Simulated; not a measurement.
## ScS: energy less free atoms and pressure against volume per atom

Results calculated with an electronic-structure code, not measured. Periodic Kohn-Sham DFT of a crystal at fixed atoms; pressure and stress are positive in compression; the energy is the free energy less that of spherical unpolarised free atoms; site moments are those in the method's own spheres, positive along +z.

Cell of the first row (space group Fm-3m, No. 225):
```
CELL_PARAMETERS angstrom
0.00000 2.53030 2.53030
2.53030 0.00000 2.53030
2.53030 2.53030 0.00000
ATOMIC_POSITIONS crystal
Sc 0.50000 0.50000 0.50000
S 0.00000 0.00000 0.00000
```

Settings of every row: method all-electron LAPW; functional LDA; relativity scalar; k mesh 10x10x10; filling fermi-dirac; smearing width 0.02 eV; basis error target 0.25 meV/atom; nucleus gaussian.

Atom start moment: 0 on all atoms.

| row | volume per atom (Å³) | energy less free atoms (eV/atom) | pressure (GPa) |
| --- | --- | --- | --- |
| 1 | 16.199 | -6.9755 | 2.752 |
| 2 | 16.544 | -6.9786 | 0.127 |
| 3 | 16.889 | -6.9762 | -2.226 |
| 4 | 17.061 | -6.9733 | -3.309 |
| 5 | 17.233 | -6.9691 | -4.335 |
| 6 | 17.406 | -6.964 | -5.306 |
| 7 | 17.578 | -6.9578 | -6.225 |
| 8 | 17.923 | ? | ? |
| 9 | 18.267 | -6.9238 | -9.432 |

Question: what energy less free atoms and pressure should row 8 give?

Worked fit of energy less free atoms. Take u = (V_r/V)^(2/3) − 1 with V_r = 17.147 Å³ an atom, which is twice the finite (Eulerian) strain; such expansions in the strain, on which the Birch-Murnaghan equation of state is built, carry the rest volume and the bulk modulus. The shown rows have u = 0.03864, 0.02415, 0.01016, 0.00336, -0.00333, -0.00994, -0.01641, -0.0413. Least squares give energy less free atoms = −6.97136 − 0.6124 × u + 13.054 × u² eV/atom; a straight line predicts inner rows, each left out in turn, worse (root mean square 0.0063 against 5.9e-05 eV/atom). The rows lie off it by 0.0000, -0.0001, 0.0000, 0.0000, 0.0001, 0.0000, 0.0000, 0.0000. Its lowest point lies at u = 0.0235, or V = 16.56 Å³ an atom, and the curvature there gives the bulk modulus at fixed shape and fractions, B = (4/9)(1 + u)² E″(u)/V = 118 GPa. The withheld row has u = -0.02908, so the fit gives −6.97136 − 0.6124 × (-0.02908) + 13.054 × (-0.02908)² = -6.9425 eV/atom.

The calculation gave -6.9425 eV/atom. The fit meets it to the printed digit.

Worked fit of pressure. Take u = (V_r/V)^(2/3) − 1 with V_r = 17.147 Å³ an atom, which is twice the finite (Eulerian) strain; such expansions in the strain, on which the Birch-Murnaghan equation of state is built, carry the rest volume and the bulk modulus. The shown rows have u = 0.03864, 0.02415, 0.01016, 0.00336, -0.00333, -0.00994, -0.01641, -0.0413. Least squares give pressure = −3.8279 + 153.129 × u + 433.54 × u² + 274 × u³ GPa; a parabola predicts inner rows, each left out in turn, worse (root mean square 0.0045 against 0.0015 GPa). The rows lie off it by 0.000, 0.000, 0.001, -0.001, -0.002, 0.001, 0.000, 0.000. The pressure vanishes at u = 0.0234, or V = 16.56 Å³ an atom, and there the bulk modulus at fixed shape and fractions is B = −V dP/dV = (2/3)(1 + u) dP/du = 119 GPa. The withheld row has u = -0.02908, so the fit gives −3.8279 + 153.129 × (-0.02908) + 433.54 × (-0.02908)² + 274 × (-0.02908)³ = -7.921 GPa.

The calculation gave -7.917 GPa. The fit lies 0.004 GPa (0.033 % of the column's range) below it; its largest miss of a shown row is 0.002 GPa.

Cost: 8 timed runs behind this (inputs of 2 atoms) took 10 to 19 s of wall time each (median 11 s), on one thread of Arm Neoverse V2. Launch command: `dft run input.yaml --threads 1 --pin off --max-ram 3072MiB --backend cpu --events-out ev --progress --plain --runs-dir out`. The hosts were shared with other jobs. The program was a development build.
